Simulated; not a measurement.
**V₂Pb₃O₈, one structure, two calculations**

Cell: a Materials Project structure (computed, not necessarily an observed phase), taken as it stands.

```
V Pb O
1.0
     2.90660    1.67812    6.75863
    -2.90660    1.67812    6.75863
     0.00000   -3.35625    6.75863
V Pb O
2 3 8
Direct
  0.59552 0.59552 0.59552
  0.40448 0.40448 0.40448
  0.79911 0.79911 0.79911
  0.20089 0.20089 0.20089
  0.00000 0.00000 0.00000
  0.68041 0.68041 0.68041
  0.31959 0.31959 0.31959
  0.73189 0.23783 0.73189
  0.73189 0.73189 0.23783
  0.23783 0.73189 0.73189
  0.26811 0.26811 0.76217
  0.26811 0.76217 0.26811
  0.76217 0.26811 0.26811
```

Atoms are numbered from 1 in the order listed; like atoms form one site, named after its first atom.

First run. Level of theory: DFT, PBE, plane waves and PAW, scalar-relativistic, 420 eV cutoff, Γ-centred 4×4×4 k-points, Fermi–Dirac smearing 0.02 eV.

| site | atom | V_zz (10²¹ V/m²) | η |
| --- | --- | --- | --- |
| V | 1 | -0.28 | 0.00 |
| Pb3 | 3 | -22.8 | 0.00 |
| Pb5 | 5 | -25.1 | 0.00 |
| O6 | 6 | 2.89 | 0.00 |
| O8 | 8 | -1.48 | 0.65 |

Second run. The same atoms and settings, except that the gradients are read without the response of the frozen cores to their surroundings (frozen_core: stored), which the first run includes.

Question: What does the second run give?

Answer: 

| site | atom | V_zz | η | change of V_zz |
| --- | --- | --- | --- | --- |
| V | 1 | -0.27 | 0.00 | +0.01 |
| Pb3 | 3 | -19.54 | 0.00 | +3.28 |
| Pb5 | 5 | -21.2 | 0.00 | +3.94 |
| O6 | 6 | 3.01 | 0.00 | +0.12 |
| O8 | 8 | -1.53 | 0.68 | -0.05 |

The largest change of V_zz is on Pb5, from -25.1 to -21.2. In per cent, |V_zz| changes by -16 to -14 on Pb, +3 to +4 on O (all sites that start above 0.5).

The largest force is 0.9 eV/Å, so the atoms aren't at the calculated equilibrium and relaxing them would move these values. Spin–orbit coupling is left out, which by the program's warning shifts gradients at and beside heavy atoms such as Pb by some per cent, and by up to a factor of two.

Of two timed runs behind this (inputs of 13 atoms), the shorter took 13 s of wall time and the longer 14 s, on one thread of Arm Neoverse V2. Launch command: `dft run input.yaml --threads 1 --pin off --max-ram 2560MiB --backend cpu --events-out ev --progress --plain --runs-dir out`. The hosts were shared, so the times are rough. The program was a development build.
